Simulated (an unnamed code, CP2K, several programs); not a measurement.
Bi2TeSe2 (R-3m): methods side by side

A 5-atom cell of Bi2TeSe2 started from a crystallographic database, relaxed with r2SCAN+rVV10 in the unnamed code, was computed with several methods. It is trigonal, R-3m (No. 166); conventional cell a = 4.234 Å, c = 29.790 Å, 30.83 Å³ an atom. Around Bi lie 3 Se at 2.87 Å and 3 Te at 3.23 Å; around Te lie 6 Bi at 3.23 Å; around Se lie 3 Bi at 2.87 Å. (Simulation; spin polarisation is off.)

```
Bi Te Se
1.0
     2.11699    1.22225    9.92988
    -2.11699    1.22225    9.92988
     0.00000   -2.44449    9.92988
Bi Te Se
2 1 2
Direct
  0.40441 0.40441 0.40441
  0.59559 0.59559 0.59559
  0.00000 0.00000 0.00000
  0.21173 0.21173 0.21173
  0.78827 0.78827 0.78827
```

Gaps and times are for a single point on this cell; volume and bulk modulus come from each method's own relaxation or energy curve at fixed shape, which is too stiff where a cell has free coordinates or axes. Times are rough, from shared hosts (Arm Neoverse V1), and each method has its own mesh and cell size. A double dagger marks a value from a curve with shape and coordinates held. Gaps from k meshes are read at a limited set of points (mesh, symmetry points, PBE's band edges), so each method's own least gap may be somewhat smaller. Minimal bases can be far off for gaps. Curves at held shape can't give the bulk modulus of a layered or molecular crystal, so none is listed. d marks a direct gap, i an indirect one (no mark: not told apart), a dash a value that wasn't computed or didn't pass its checks.

```
                          method              kind  gap (eV)  own volume (Å³/atom)  bulk modulus (GPa)  atoms computed  processor time
light PBE (260 eV, its own mesh)  light plane-wave    0.73 d                     –                   –               5           3.9 s
                             PBE         semilocal    0.70 d                     –                   –               5            32 s
                  PBE/SZV (CP2K)       small basis    0.52 d                     –                   –               5               –
                          r2SCAN         semilocal    0.99 d                     –                   –               5            65 s
                 PBE/DZVP (CP2K)       small basis    0.68 d                32.27‡                   –               5               –
```

Against r2SCAN (0.99 eV) the nearest gap at the points sampled is that of light PBE (260 eV, its own mesh) (-0.25 eV) and the farthest that of PBE/SZV (CP2K) (-0.47 eV). r2SCAN is only a yardstick of convenience: semilocal gaps usually lie below measured ones, which GLLB-SC and hybrids aim to mend.

Runs without a result: GLLB-SC (GPAW) (single point, out of time).

Spin-orbit coupling is left out; in compounds of Pb, Bi, Tl or Hg it can lower a gap by up to about 1 eV, split its edges or invert the bands.
